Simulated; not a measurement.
# Equation of state of Ti2Pd

```xyz
3
Lattice="-1.5450 1.5450 5.0270 1.5450 -1.5450 5.0270 1.5450 1.5450 -5.0270" Properties=species:S:1:pos:R:3 pbc="T T T"
Ti    0.0000    0.0000    3.4184
Ti    0.0000    0.0000    6.6356
Pd    0.0000    0.0000    0.0000
```

The cell comes from COD entry 1522585, which wasn't checked; take it as a given geometry.

Spin polarisation is left out, and whether a magnetic state lies lower isn't shown here.

All numbers are computed: DFT, PBEsol, all-electron LAPW, scalar-relativistic; DFT, PBEsol, PAW with the program's default frozen-core files, scalar-relativistic.

For LAPW: a Γ-centred 16×16×16 k mesh, Fermi–Dirac smearing of 0.05 eV, basis error target 0.5 meV/atom, no spin polarisation. PAW takes a cutoff of 420 eV at this cell (files made with PBE, cores remade for this functional). The runs share mesh, smearing and spin set-up. Plane-wave (PAW) pressures include the program's estimate of the Pulay term.

The cell above is scaled evenly, with fractional coordinates and shape held.

| V/V(cell) | V (Å³/atom) | P, LAPW (GPa) | P, PAW (GPa) |
| --- | --- | --- | --- |
| 0.9400 | 15.039 | 6.67 | 6.69 |
| 0.9600 | 15.359 | 2.93 | 2.95 |
| 0.9800 | 15.679 | -0.43 | -0.41 |
| 0.9900 | 15.839 | -1.98 | -1.96 |
| 1.0000 | 15.999 | -3.44 | -3.42 |
| 1.0100 | 16.159 | -4.83 | -4.81 |
| 1.0200 | 16.319 | -6.14 | -6.12 |
| 1.0400 | 16.639 | -8.56 | -8.54 |
| 1.0600 | 16.959 | -10.73 | -10.71 |

Problem. What do Birch–Murnaghan fits to the pressures give?

Solution. LAPW: V0 = 15.64 Å³/atom, B0 = 158 GPa, B0′ = 4.3; PAW: V0 = 15.64 Å³/atom, B0 = 157 GPa, B0′ = 4.3.

PAW's V0 lies 0.01 % from the all-electron value and its B0 -0.1 %. With shape and internal coordinates held, B0 is an upper bound to the relaxed modulus.

Run times: 18 timed runs behind this (inputs of 3 atoms) needed 16 s to 5.3 min of wall time each (median 2 min), on one thread of Arm Neoverse V2 or Intel Xeon Platinum 8259CL (Skylake/Cascade Lake). Launch command: `dft run input.yaml --threads 1 --pin off --max-ram 4096MiB --backend cpu --events-out ev --progress --plain --runs-dir out`. The hosts were shared with other jobs. The program was a development build.
